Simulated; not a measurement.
The system is TePt.

```xyz
4
Lattice="1.9816 1.1441 6.6610 -1.9816 1.1441 6.6610 0.0000 -2.2881 6.6610" Properties=species:S:1:pos:R:3 pbc="T T T"
Pt    0.0000    0.0000    2.5911
Pt    0.0000    0.0000   17.3920
Te    0.0000    0.0000    8.0332
Te    0.0000    0.0000   11.9499
```

- Program: an electronic-structure code
- Task: relaxation of cell and atoms
- Functional: PBE
- Potentials or basis: built-in PAW
- Cutoff: 420 eV (not typed: the program's choice for these potentials)
- k mesh: 8 × 8 × 8
- Occupations: fermi-dirac, width 0.05 eV
- Spin: no spin polarisation
- Hubbard terms: Pt d U = 8 eV

At the start: volume 22.65 Å³/atom.

Problem. Where does the relaxation end?

Solution. It ends after 5 steps and the volume is 23.46 Å³/atom (+3.6 %); space group R-3m (No. 166, to 0.05 Å).

The path:
| step | energy change (eV) | largest force (eV/Å) | volume (Å³) |
| --- | --- | --- | --- |
| 1 | 0.0000 | 0.5215 | 90.60 |
| 2 | -0.0791 | 0.0473 | 94.17 |
| 3 | -0.0828 | 0.0380 | 94.07 |
| 4 | -0.0832 | 0.0084 | 93.82 |
| 5 | -0.0840 | 0.0083 | 93.82 |

Final structure:
```xyz
4
Lattice="2.0282 1.1710 6.5837 -2.0282 1.1710 6.5837 0.0000 -2.3420 6.5837" Properties=species:S:1:pos:R:3 pbc="T T T"
Pt    0.0000    0.0000    2.5480
Pt    0.0000    0.0000   17.2031
Te    0.0000    0.0000    7.9216
Te    0.0000    0.0000   11.8296
```

Caveat: the plane-wave basis is chosen anew once the cell has moved, so the energies of steps on either side of that aren't comparable; U without spin polarisation on a metal has little footing; the U is typed as a test and isn't derived for this compound.

The PBE+U cell relaxation behind this (4 atoms in its input) took 93 s of wall time on 2 threads of Arm Neoverse N1, with a peak memory of 0.64 GiB. Command: `dft run input.yaml --threads 2 --pin off --max-ram 5632MiB --backend cpu --events-out ev --progress --plain --runs-dir out`. The host was shared with other jobs. The program was a development build.
